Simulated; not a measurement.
**ZrS₂: an elastic constant from a strain scan**

All numbers below come from DFT PBEsol, scalar-relativistic, plane waves, PAW. Settings: plane waves to 420 eV, k-mesh 12×12×6 (Γ-centred), Gaussian smearing 0.05 eV. No spin polarisation. Energies are free energies at this smearing, counted from the undisturbed cell; pressure is positive in compression.

Zero of the scan (as given, not relaxed at this level; it stands at -0.4 GPa):

```
Zr S
1.0
     3.63000    0.00000    0.00000
    -1.81500    3.14367    0.00000
     0.00000    0.00000    5.85000
Zr S
1 2
Cartesian
  0.0000 0.0000 0.0000
  0.0000 2.0958 1.4578
  1.8150 1.0479 4.3922
```

The cell holds layers and no dispersion correction was added, so their binding is poorly described.

The cell is strained by ε times the Voigt pattern (0, 0, 0, 0, 0, 1) (xx, yy, zz, yz, xz, xy; engineering shear) with fractional coordinates fixed. The cell holds 3 atoms in V0 = 66.76 Å³. The stress column is τ = (1/V0) dE/dε, got from the stress tensor σ (compression positive) at each point as −det(1 + εP) σ : P(1 + εP)⁻¹, with P the pattern as a tensor.

```
      ε  ΔE (meV/atom)  τ (GPa)
-0.0175          1.315   -1.082
-0.0150          0.966   -0.928
-0.0125          0.671   -0.773
-0.0100          0.429   -0.618
-0.0075          0.241   -0.464
-0.0050          0.107   -0.309
-0.0025          0.026   -0.155
 0.0000          0.000    0.000
 0.0025          0.026    0.155
 0.0050          0.107    0.309
 0.0075          0.241    0.464
 0.0100          0.429    0.618
 0.0125          0.671    0.773
 0.0150          0.966    0.928
 0.0175          1.315    1.082
 0.0200              ?        ?
```

Which combination of elastic constants does this scan measure, and how large is it?

For small ε, τ = τ0 + Kε with K = pᵀCp, which for this pattern is C66 in the Cartesian frame shown. The parabola through τ at ε = -0.0025, 0 and 0.0025 has slope K = 62 GPa at zero. The energies per cell, E = NΔE, of the wider pair ε = ±0.0175 give K = 2[E(ε₊)/ε₊ − E(ε₋)/ε₋]/[(ε₊ − ε₋)V0] = 62 GPa, in agreement. These are clamped-ion values.

Predict the withheld row at ε = 0.0200 from the harmonic law, and compare.

ΔE = V0(τ0 ε + Kε²/2)/N = 1.718 meV/atom and τ = 1.24 GPa. The calculation gives 1.718 meV/atom and 1.24 GPa, a miss of 0.01 meV/atom at most, so the harmonic law still holds here.

Forces appear on the atoms along this scan, and letting them relax would lower the energy and soften the response.

Cost: 9 runs of about 6.8 core-minutes in all, on Intel Xeon Processor @ 2.50GHz (Skylake/Cascade Lake) (shared hosts).